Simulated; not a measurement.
# NbPd$_{3}$: computed DOS

```yaml
crystal:
  lattice:
    - [-1.93500, 1.93500, 3.98000]
    - [1.93500, -1.93500, 3.98000]
    - [1.93500, 1.93500, -3.98000]
  atoms:
    - { symbol: Nb, position: [0.00000, 0.00000, 0.00000] }
    - { symbol: Pd, position: [0.75000, 0.25000, 0.50000] }
    - { symbol: Pd, position: [0.25000, 0.75000, 0.50000] }
    - { symbol: Pd, position: [0.50000, 0.50000, 0.00000] }
```

The conventional cell has a = 3.870 Å, b = 3.870 Å, c = 7.960 Å, α = 90.00°, β = 90.00°, γ = 90.00°. Nb (atom 1) has 12 Pd at 2.74 to 2.78 Å as nearest neighbours. Pd (atom 2) has 8 Pd at 2.74 to 2.78 Å and 4 Nb at 2.78 Å as nearest neighbours. Pd (atom 4) has 4 Nb at 2.74 Å and 8 Pd at 2.78 Å as nearest neighbours.

The cell comes from COD entry 1522416, which wasn't checked; take it as a given geometry.

Spin polarisation is left out, and whether a magnetic state lies lower isn't shown here.

These are results of an electronic-structure code, DFT, PBE, all-electron LAPW, scalar-relativistic, not measurements.

The runs use a Γ-centred 15×15×15 k mesh, Fermi–Dirac smearing of 0.03 eV, basis error target 0.5 meV/atom, no spin polarisation.

States per eV and cell, averaged over 0.4 eV, from -5.8 to 4.0 eV, with energies (bin centres) from the Fermi level; empty bins are left out. The partial columns, the largest 4 alone, are projections on Löwdin-orthogonalised atomic shells (those that the program's projection atoms carry: the occupied ones and, for some elements, an empty d or f shell; other empty shells have no column), summed over atoms of an element. Weights on diffuse s and p shells depend on that basis and aren't pure angular character.

```
E (eV)  total  Pd 4d  Nb 4d  Nb 5s  Pd 4p
  -5.7   5.00   3.39   0.85   0.53   0.01
  -5.3   8.55   6.65   1.22   0.37   0.01
  -4.9   7.37   6.18   0.89   0.15   0.02
  -4.5   5.67   4.95   0.56   0.05   0.01
  -4.1   6.33   5.54   0.60   0.08   0.01
  -3.7   6.34   5.58   0.46   0.14   0.01
  -3.3   8.79   7.79   0.61   0.13   0.01
  -2.9   7.24   6.25   0.64   0.13   0.01
  -2.5   6.91   5.87   0.69   0.11   0.01
  -2.1   6.42   5.47   0.56   0.18   0.01
  -1.7   4.40   3.42   0.65   0.15   0.01
  -1.3   5.02   3.63   1.05   0.09   0.01
  -0.9   4.04   2.66   0.80   0.12   0.00
  -0.5   2.00   0.96   0.60   0.04   0.00
  -0.1   1.73   0.49   0.93   0.05   0.00
   0.3   2.46   0.58   1.53   0.07   0.00
   0.7   2.74   0.69   1.71   0.06   0.00
   1.1   4.48   1.20   2.90   0.06   0.00
   1.5   4.97   1.31   3.23   0.08   0.00
   1.9   2.56   0.58   1.60   0.09   0.00
   2.3   2.34   0.35   1.03   0.28   0.00
   2.7   1.48   0.17   0.46   0.09   0.00
   3.1   1.17   0.09   0.22   0.05   0.00
   3.5   1.04   0.07   0.14   0.03   0.00
   3.9   1.03   0.05   0.10   0.02   0.00
```

Task: Which of the resolved shells contributes most within 0.3 eV of the Fermi level?

Result: Nb 4d, with 57 % of all states there; Pd 4d follows with 26 %.

Task: Where is the centre of the filled Pd 4d states between -14 eV and the top of the filled states?

Result: -3.42 eV from the Fermi level.

Timing: the run behind this (4 atoms in its input) took 5 min of wall time on one thread (processor not recorded). Launch command: `dft run input.yaml --threads 1 --pin off --max-ram 3072MiB --backend cpu --events-out ev --progress --plain --runs-dir out`. The program was a development build.
